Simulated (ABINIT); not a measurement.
ZrN in ABINIT: convergence with k mesh

Input of the first run (k mesh 1 × 1 × 1); the others differ in this setting and in those tied to it:

run.abi

```
# Pseudopotentials
pp_dirpath "./"
pseudos "Zr.GGA_PBE-JTH.xml, N.GGA_PBE-JTH.xml"

# Structure
acell 3*1.0 Angstrom
rprim
     0.0000000000     2.3000000000     2.3000000000
     2.3000000000     0.0000000000     2.3000000000
     2.3000000000     2.3000000000     0.0000000000
ntypat 2
znucl 40 7
natom 2
typat 1 2
xred
     0.4990760000     0.5041850000     0.4978280000
     0.0004270000    -0.0045650000     0.0064170000
chkprim 0
chksymtnons 0
tolsym 1.0e-6

# Plane-wave basis
ecut 843.552974 eV
pawecutdg 53.0

# k points
kptopt 1
ngkpt 1 1 1
nshiftk 1
shiftk 0.0 0.0 0.0

# Exchange and correlation
ixc -497498
usekden 1
pawxcdev 0

# Bands and occupations
nband 13
occopt 6
tsmear 0.00183747

# SCF cycle
nstep 100
tolvrs 1.0e-7

# Output
iomode 3
prtwf 0
prtden 0
prteig 0
prtebands 0
enunit 1
```

Potentials or basis: JTH PAW PBE v2.0.

The run is started by

```sh
$ abinit run.abi > log 2>&1
```

The cell isn't the ideal one: atoms moved at random, drawn with an rms of 0.05 Å.

Hardware: 1 thread of Arm Neoverse V1 (shared host).

Task: The values tried are 1 × 1 × 1, 2 × 2 × 2, 3 × 3 × 3, 4 × 4 × 4, 5 × 5 × 5, 6 × 6 × 6, 8 × 8 × 8, loosest first. From which on does the largest force stay within 0.005 eV/Å of the tightest run that finished?

Result: From 6 × 6 × 6 on.

```tsv
k mesh	energy less the tightest run (meV/atom)	pressure (GPa)	largest force (eV/Å)	SCF cycles	CPU time (s)	peak memory (GiB)
1 × 1 × 1	8746.10	93.40	14.426	82	100	0.13
2 × 2 × 2	-19.25	-1.31	0.173	18	36	0.13
3 × 3 × 3	85.40	1.60	0.369	10	37	0.14
4 × 4 × 4	0.49	-0.24	0.259	10	70	0.15
5 × 5 × 5	-11.98	-0.54	0.307	11	130	0.17
6 × 6 × 6	-26.71	-0.71	0.267	11	220	0.2
8 × 8 × 8	0.00	-0.27	0.267	10	450	0.3
```

Not settled before the last step: the energy (to 1 meV/atom), the pressure (to 0.1 GPa). Meshes of other sizes hit other points, so gaps and Fermi surfaces needn't settle smoothly. The tightest run that finished is the yardstick and may itself not be fully converged.

Caveat, for the tightest run too: the PAW data sets were made with another functional, which shifts forces and pressure a little.
